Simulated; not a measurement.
A plane-wave DFT run (scalar-relativistic PAW potentials unless the input names others): input and command.

```yaml
crystal:
  lattice:
    - [-4.467627905, 4.467627905, 4.467627905]
    - [4.467627905, -4.467627905, 4.467627905]
    - [4.467627905, 4.467627905, -4.467627905]
  atoms:
    - { symbol: Al, position: [0.498832658, -0.0077454779, 0.5042519021] }
    - { symbol: Al, position: [-0.0082440723, 0.499304139, 0.5042464724] }
    - { symbol: Al, position: [0.0058968537, 0.0063634681, 0.0113099958] }
    - { symbol: Al, position: [0.4988295835, 0.4992991084, -0.0380255242], spin: 0.091 }
    - { symbol: Ga, position: [0.7958669398, 0.7963451385, 0.5435500598], spin: 0.091 }
    - { symbol: Ga, position: [0.2452624964, 0.2457304253, 0.4911494417] }
    - { symbol: Ga, position: [0.2430727989, 0.7375719809, -0.0060357621] }
    - { symbol: Ga, position: [0.7370937725, 0.2435338865, -0.0060574092] }
    - { symbol: Ga, position: [0.2017978556, 0.4993155397, 0.2465300388], spin: 0.091 }
    - { symbol: Ga, position: [0.7546045215, -0.0066567665, 0.2497278638] }
    - { symbol: Ga, position: [0.7524035618, 0.4993132557, 0.7447092506] }
    - { symbol: Ga, position: [0.2605554363, 0.0052600643, 0.7556825182] }
    - { symbol: Ga, position: [0.4988257654, 0.7528634041, 0.7447315065] }
    - { symbol: Ga, position: [0.0048186307, 0.2610447205, 0.7557023373] }
    - { symbol: Ga, position: [-0.0071419118, 0.7550597018, 0.2497195758] }
    - { symbol: Ga, position: [0.498819934, 0.2022641625, 0.2464946368], spin: 0.091 }
    - { symbol: "N", position: [0.4988340727, 0.4992948496, 0.7326299205] }
    - { symbol: "N", position: [0.0256991881, 0.0261707416, 0.7814386305] }
    - { symbol: "N", position: [-0.028048756, 0.499294574, 0.2545656805] }
    - { symbol: "N", position: [0.4988365933, -0.0275531167, 0.2545709153] }
    - { symbol: "N", position: [0.4988337004, 0.7376572495, 0.4841298212], spin: 0.091 }
    - { symbol: "N", position: [-0.0015762955, 0.2548859369, 0.4999164865] }
    - { symbol: "N", position: [-0.0007559301, 0.7552883857, 0.0003189789] }
    - { symbol: "N", position: [0.4988308341, 0.2709929585, 0.0159562978], spin: 0.091 }
    - { symbol: "N", position: [0.7371471541, 0.499304407, 0.4840925146], spin: 0.091 }
    - { symbol: "N", position: [0.2544054508, -0.0011129046, 0.4999057068] }
    - { symbol: "N", position: [0.2705460933, 0.4993067189, 0.0159945965], spin: 0.091 }
    - { symbol: "N", position: [0.7548235161, -0.0002850501, 0.0003305582] }
    - { symbol: "N", position: [0.2604931803, 0.2609731726, 0.2457770917], spin: 0.091 }
    - { symbol: "N", position: [0.7271306211, 0.7276085033, 0.2442730942], spin: 0.091 }
    - { symbol: "N", position: [0.7432661708, 0.2433246267, 0.7443318391] }
    - { symbol: "N", position: [0.2428361741, 0.7437159726, 0.7443335344] }
    - { symbol: Al, position: [0.4988276809, 0.4993118266, 0.2590098778], spin: 0.091 }
  host:
    lattice:
      - [4.467627905, 0.0, 0.0]
      - [0.0, 4.467627905, 0.0]
      - [0.0, 0.0, 4.467627905]
    atoms:
      - { symbol: Al, position: [0.0, 0.0, 0.0] }
      - { symbol: Ga, position: [0.5, 0.5, 0.0] }
      - { symbol: Ga, position: [0.5, 0.0, 0.5] }
      - { symbol: Ga, position: [0.0, 0.5, 0.5] }
      - { symbol: "N", position: [0.7550309215, 0.7550309215, 0.2449690785] }
      - { symbol: "N", position: [0.7550309215, 0.2449690785, 0.7550309215] }
      - { symbol: "N", position: [0.2449690785, 0.7550309215, 0.7550309215] }
      - { symbol: "N", position: [0.2449690785, 0.2449690785, 0.2449690785] }
total_charge: 2
basis:
  ecutwfc: 420
  xc_grid: 2
kpoints:
  mp_grid: { grid: [0, 2, 2], shift: [0.5, 0.5, 0.5] }
hamiltonian:
  xc: pbesol
scf:
  occupations: { method: gaussian, width: 0.01 }
  max_iter: 75
output:
  forces: true
  eigenvalues: true
magnetization:
  spin_polarized: true
```

```bash
dft run input.yaml --threads 4 --pin off --max-ram 10240MiB --backend cpu --events-out ev --progress --plain --runs-dir out
```

Problem. Will this input run?

Solution. The program refuses it, because of a mesh with a zero (kpoints.mp_grid.grid: [2, 2, 2] → [0, 2, 2]). With the sound run's settings it is accepted.

Abridged log:
```
Error: invalid value for `kpoints.mp_grid.grid`: each dimension must be in 1..=255
```